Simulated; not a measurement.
# Zr2CN under changes of volume

One of the cells (12.590 Å³/atom); the others are scaled copies at fixed shape and fractional positions:

```xyz
4
Lattice="1.6450 0.9497 5.3726 -1.6450 0.9497 5.3726 0.0000 -1.8995 5.3726" Properties=species:S:1:pos:R:3 pbc="T T T"
Zr    0.0000    0.0000    4.0445
Zr    0.0000    0.0000   12.0734
N     0.0000    0.0000    8.0589
C     0.0000    0.0000    0.0000
```

The cell comes from a database or a generator and needn't be the stable form of this composition.

| Item | Value |
| --- | --- |
| Program | unnamed code |
| Functional | LDA |
| Potentials or basis | built-in PAW |
| Cutoff | 420 eV (not typed: the program's choice for these potentials) |
| k mesh | 9 × 9 × 9 |
| Occupations | fermi-dirac, width 0.05 eV |
| Spin | no spin polarisation |

| volume (Å³/atom) | energy over the lowest point (meV/atom) | pressure (GPa) | largest force (eV/Å) |
| --- | --- | --- | --- |
| 11.835 | 3.81 | 5.4 | 0.289 |
| 12.087 | 0.00 | -0.4 | 0.224 |
| 12.339 | 4.89 | -5.7 | 0.163 |
| 12.590 | 17.51 | -10.3 | 0.106 |
| 12.842 | ? | ? | ? |
| 13.094 | 63.02 | -18.3 | 0.001 |
| 13.346 | 94.52 | -21.7 | 0.046 |

Problem. What does the run at 12.842 Å³/atom give?

Solution. Energy over the lowest point 37.14 meV/atom; pressure -14.5 GPa; largest force 0.052 eV/Å.

Worked out: A Birch-Murnaghan fit of order 3 (a polynomial in V^(-2/3)) to the other rows has its minimum at 12.07 Å³/atom with B0 = V·E''(V) = 267 GPa and B' = 4.3 at fixed shape and positions, which overstates the stiffness. It gives 37.14 meV/atom at 12.842 Å³/atom, against the run's 37.14, and -dE/dV = -14.5 GPa, against -14.5.

Energies are extrapolated to zero smearing.

Caveats: the PAW data sets come from PBE, with cores solved anew for the run's functional, which leaves a small shift of forces and pressure.

Run times: 7 timed runs behind this (LDA single point; inputs of 4 atoms) took 2.5 to 3.6 s of wall time each (median 3.3 s), on 2 threads of Intel Xeon Platinum 8259CL (Skylake/Cascade Lake). Launch command: `dft run input.yaml --threads 2 --pin off --max-ram 5632MiB --backend cpu --events-out ev --progress --plain --runs-dir out`. The hosts were shared, and the program was a development build.
